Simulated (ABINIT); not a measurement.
PIr2:

```
CELL_PARAMETERS angstrom
0.00000 2.76750 2.76750
2.76750 0.00000 2.76750
2.76750 2.76750 0.00000
ATOMIC_POSITIONS crystal
Ir 0.75000 0.75000 0.75000
Ir 0.25000 0.25000 0.25000
P 0.00000 0.00000 0.00000
```

Base run:

```yaml
Program: ABINIT 10.8.3 (patched build)
Functional: LDA
Potentials_or_basis: JTH PAW LDA v2.0
Cutoff: 544 eV
k_mesh: 6 × 6 × 6
Occupations: fermi-dirac, width 0.05 eV
Spin: no spin polarisation
```

Its results: band gap on the k mesh none (metal or under the smearing width); pressure -5.0 GPa.

Question: The run is repeated on the same cell with these changes: potentials or basis from JTH PAW LDA v2.0 to PseudoDojo NC SR LDA v0.4 stringent; cutoff from 544 eV to 762 eV; k mesh from 6 × 6 × 6 to 8 × 8 × 8; valence electrons from 35 to 39. What comes out?

Answer: Band gap on the k mesh none (metal or under the smearing width); pressure -6.1 GPa.

Not every run made on this cell is shown here.

Wall times with 3 atoms in the input: LDA single point, 16 s; LDA band structure, 2.6 min. They ran on one thread of Arm Neoverse V1. Launch command: `abinit run.abi > log 2>&1`. The times give a sense of scale, and aren't a controlled comparison. The hosts were shared, so the times are rough.
